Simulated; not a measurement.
What is wrong with this input? (Cu3Sn)

The input below was meant for crystalline Cu3Sn, with PBE, plane waves and PAW.

```yaml
crystal:
  lattice:
    - [4.32, 0.0, 0.0]
    - [0.0, 5.49, 0.0]
    - [0.0, 0.0, 4.74]
  atoms:
    - { symbol: Cu, position: [0.539167167, 0.0042152849, 0.3162207416] }
    - { symbol: Cu, position: [-0.0065683519, 0.5472051677, 0.7130981617] }
    - { symbol: Cu, position: [0.0331218683, 0.2753164118, 0.1662680257] }
    - { symbol: Cu, position: [0.0416980829, 0.737275068, 0.1565005474] }
    - { symbol: Cu, position: [0.5449302235, 0.7321783871, 0.8187458479] }
    - { symbol: Cu, position: [0.4750032083, 0.2664681269, 0.8453037268] }
    - { symbol: Sn, position: [0.0759594709, -0.0102803021, 0.668203145] }
    - { symbol: Sn, position: [0.4865012843, 0.4555732804, 0.3389559909] }
basis:
  ecutwfc: 420
kpoints:
  mp_grid: { grid: [6, 4, 4] }
hamiltonian:
  xc: pbe
scf:
  occupations: { method: gaussian, width: 0.1 }
output:
  forces: true
  stress: true
  eigenvalues: true
relax:
  adjacent_minimum: "off"
  f_tol: 0.005
  max_steps: 3
  cell: { stress_tol: 0.05 }
```

Command:

```bash
dft run input.yaml --threads 2 --pin off --max-ram 5120MiB --backend cpu --events-out ev --progress --plain --runs-dir out
```

From the log (HF is the Harris–Foulkes energy, dr2 the density residual in eV):

```text
Symmetry: 1 space group operations
Space group: P1 (ITA 1), of the structure as read, at distance tolerance 4.8e-5 Å
k-points: 52 of 96 (time reversal used)
Initial density: superposition of atomic densities, corrected by the library's trained network
SCF iter   1: HF=-51797.880892 eV  Δρ=2.24e-3  dr2=3.68e-3
SCF iter   2: HF=-51797.881548 eV  Δρ=1.30e-3  dr2=1.56e-3
SCF iter   3: HF=-51797.881665 eV  Δρ=7.79e-4  dr2=5.28e-4
SCF iter   4: HF=-51797.881531 eV  Δρ=1.45e-4  dr2=5.17e-5
   ...
SCF 1 converged in 8 iterations: F = -51797.881507 eV  dr2 = 4.37e-8
relax step   1: F+E_penalty+E_count = -51797.88150699 eV  Δ(F+E_penalty+E_count) = +0.000e0 eV  max|allowed force component| = 2.498e0 eV/Å  Δτ_max = 0.0000 Å  P = +11.829 GPa  Ω = 112.418 Å³  (8 SCF iters, dr2 threshold 1.00e-7 eV, accepted)
Crystal: 8 atoms, lattice volume = 115.439 Å³
Basis set: ecut = 420 eV, 2251 PW (Γ), exchange–correlation on 60×80×64 points (8 copies of the dense FFT grid, shifted against one another)
Initial density: handed on by an earlier stage of this run
SCF 2 converged in 9 iterations: F = -51798.968018 eV  dr2 = 7.66e-8
relax step   2: F+E_penalty+E_count = -51798.96801805 eV  Δ(F+E_penalty+E_count) = -1.087e0 eV  max|allowed force component| = 1.177e0 eV/Å  Δτ_max = 0.1672 Å  P = +3.812 GPa  Ω = 115.439 Å³  energy of the carried Pulay correction = -2.285e-3 eV  (9 SCF iters, dr2 threshold 8.00e-7 eV, accepted)
Crystal: 8 atoms, lattice volume = 117.370 Å³
Basis set: ecut = 420 eV, 2291 PW (Γ), exchange–correlation on 60×80×64 points (8 copies of the dense FFT grid, shifted against one another)
SCF iter  12: HF=-51799.406148 eV  Δρ=1.65e-6  dr2=2.15e-9
SCF iter  13: HF=-51799.406148 eV  Δρ=4.93e-7  dr2=2.57e-10
SCF iter  14: F=-51799.406148 eV  HF=-51799.406148 eV  Δρ=1.66e-7  dr2=3.93e-11
SCF 3 converged in 14 iterations: F = -51799.406148 eV  dr2 = 3.93e-11
relax step   3: F+E_penalty+E_count = -51799.40614785 eV  Δ(F+E_penalty+E_count) = -4.381e-1 eV  max|allowed force component| = 9.643e-2 eV/Å  Δτ_max = 0.2000 Å  P = +0.209 GPa  Ω = 117.370 Å³  energy of the carried Pulay correction = -3.714e-3 eV  (14 SCF iters, accepted)
Step failed. What follows is not a result of the run: it is the report of the last solve that finished, which converged after 14 SCF iterations.
Free energy (F): -51799.406148 eV
E sigma→0 (E₀):  -51799.402271 eV
Entropy (-TS):   -0.007754 eV (-0.969 meV/atom)
Fermi energy:    15.477819 eV
--- Forces (eV/Å), atoms counted from 1 ---
  atom   1  Cu     0.00460264    -0.07555884    -0.02579984
  atom   2  Cu     0.09642773    -0.09038571    -0.03598881
  atom   3  Cu    -0.06790070    -0.04637304    -0.01251077
  atom   4  Cu    -0.00505603     0.07430700     0.04017504
  atom   5  Cu    -0.09285375     0.03084735     0.03091737
  atom   6  Cu     0.05138520    -0.02697325    -0.00950327
  atom   7  Sn    -0.05260358     0.06434274    -0.02607323
  atom   8  Sn     0.06599847     0.06979417     0.03878404
--- Stress (GPa, compression-positive) ---
        0.317255       0.049658       0.393215
        0.049658      -0.041463       0.778882
        0.393215       0.778882      -0.000087
  P = ⅓ Tr σ = 0.0919 GPa (0.919 kbar)
```

**Question.** What is the cause?
A. A relaxation cut at too few steps
B. A functional's name that the program doesn't know
C. An unconverged density accepted at the iteration limit
D. No spin polarisation on a magnet
E. Lattice vectors in bohr read as angstrom

**Answer.** A. Forces or stress still stood over their tolerances at the last step allowed. The cure is more steps.

Mended input, as a difference:

```diff
 relax:
-  max_steps: 3
+  max_steps: 100
```

Result of the mended run: a pressure of 0.01 GPa, a largest force of 0.001 eV/Å.

Time of the mended run: 7.7 min on 2 threads of Intel(R) Xeon(R) Processor @ 2.50GHz (Skylake/Cascade Lake), on a shared host, peak memory 0.72 GiB.